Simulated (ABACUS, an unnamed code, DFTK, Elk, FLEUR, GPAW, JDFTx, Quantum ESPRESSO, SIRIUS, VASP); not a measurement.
**Au: programs and potentials compared**

```
CELL_PARAMETERS angstrom
0.00000 2.03500 2.03500
2.03500 0.00000 2.03500
2.03500 2.03500 0.00000
ATOMIC_POSITIONS crystal
Au 0.00000 0.00000 0.00000
```

Alike in all runs: task equation of state; functional PBEsol; k mesh 11 × 11 × 11; occupations fermi-dirac, width 0.05 eV; no spin polarisation; no spin-orbit coupling.

| program and potentials | plane-wave cutoff (eV) | notes | equilibrium volume (Å³/atom) | bulk modulus (GPa) |
| --- | --- | --- | --- | --- |
| SIRIUS, all-electron FP-LAPW, apw+lo standard | - | - | ? | ? |
| DFTK, PseudoDojo SR PBEsol 0.4.1 standard (PBEsol) | 1034 | - | 16.97 | 176.4 |
| SIRIUS, PseudoDojo 0.4.1 PBEsol standard (scalar relativistic) | 1054 | - | 16.97 | 176.4 |
| JDFTx, PseudoDojo-SR-PBEsol-0.4.1-standard with smoothed tails | 1034 | - | 16.97 | 176.4 |
| Quantum ESPRESSO, GBRV 1.5 PBEsol | 612 | - | 16.97 | 176.9 |
| VASP, PBE PAW files Au, 520 eV | 520 | potentials made for PBE | 17.00 | 175.6 |
| GPAW, PAW data sets generated for this functional | 600 | this data set often lies off other programs | 17.29 | 173.3 |
| ABACUS, PseudoDojo NC SR 0.4.1 PBEsol standard, plane waves | 1034 | - | 16.97 | 176.4 |
| FLEUR, all-electron, FLAPW | - | - | 17.02 | 175.7 |
| Elk, all-electron APW+lo, large basis | - | - | 17.01 | 175.7 |
| unnamed code, all-electron LAPW, scalar-relativistic | - | - | 17.01 | 175.4 |

Q: Estimate from the other rows what the run with SIRIUS, all-electron FP-LAPW, apw+lo standard gave.

A: Equilibrium volume 17.00 Å³/atom; bulk modulus 177.8 GPa. The other rows, which needn't bracket it: equilibrium volume 16.97 to 17.29; bulk modulus 173.3 to 176.9.

Timing: PBEsol equation of state in GPAW, 56 s on one thread. The hosts were shared, so the times are rough. The unnamed code was a development build. The version of Quantum ESPRESSO was 7.5.
